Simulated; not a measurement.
# What is wrong with this input? (Al3Cu2)

Intended: Al3Cu2, r2SCAN, plane waves and PAW. The input:

```yaml
crystal:
  lattice:
    - [4.0919516368, 0.0, 0.0]
    - [-2.0459758184, 3.5437340685, 0.0]
    - [0.0, 0.0, 4.9927787]
  atoms:
    - { symbol: Al, position: [0.0, 0.0, 0.0] }
    - { symbol: Al, position: [0.3333333333, 0.6666666667, 0.34992535] }
    - { symbol: Al, position: [0.6666666667, 0.3333333333, 0.65007465] }
    - { symbol: Cu, position: [0.3333333333, 0.6666666667, 0.83951213] }
    - { symbol: Cu, position: [0.6666666667, 0.3333333333, 0.16048787] }
basis:
  ecutwfc: 500
kpoints:
  mp_grid: { grid: [12, 12, 8] }
hamiltonian:
  xc: optb88
scf:
  occupations: { method: gaussian, width: 0.1 }
output:
  forces: true
  stress: true
  eigenvalues: true
```

Command:

```bash
dft run input.yaml --threads 1 --pin off --max-ram 2560MiB --backend cpu --events-out ev --progress --plain --runs-dir out
```

From the log:

```text
Error: YAML parse error: error: line 17 column 7: hamiltonian.xc: unknown variant `optb88`, expected one of `lda`, `lda-pw`, `pw92`, `pbe`, `pbesol`, `rpbe`, `revpbe`, `blyp`, `pbe0`, `revpbe0`, `b3lyp`, `b3lyp5`, `hse06`, `wpbeh`, `hiss`, `lc_wpbe`, `cam_b3lyp`, `hf`, `r2scan`, `r2scanh`, `r2scan0`, `r2scan50`
  --> <input>:17:7
   |
15 |   mp_grid: { grid: [12, 12, 8] }
16 | hamiltonian:
17 |   xc: optb88
   |       ^ hamiltonian.xc: unknown variant `optb88`, expected one of `lda`, `lda-pw`, `pw92`, `pbe`, `pbesol`, `rpbe`, `revpbe`, `blyp`, `pbe0`, `revpbe0`, `b3lyp`, `b3lyp5`, `hse06`, `wpbeh`, `hiss`, `lc_wpbe`, `cam_b3lyp`, `hf`, `r2scan`, `r2scanh`, `r2scan0`, `r2scan50`
18 | scf:
19 |   occupations: { method: gaussian, width: 0.1 }
   |
```

Question: What is wrong, and how is it cured?

Answer: The fault is a functional's name that the program doesn't know. The name isn't in the program's list. The cure is a listed name.

Fix:

```diff
 hamiltonian:
-  xc: optb88
+  xc: r2scan
```

Result of the mended run: a pressure of 0.50 GPa, a largest force of 0.017 eV/Å, no gap.

Time of the mended run: 80 s on 1 thread of Intel(R) Xeon(R) Processor @ 2.50GHz (Skylake/Cascade Lake) (shared host), peak memory 0.69 GiB.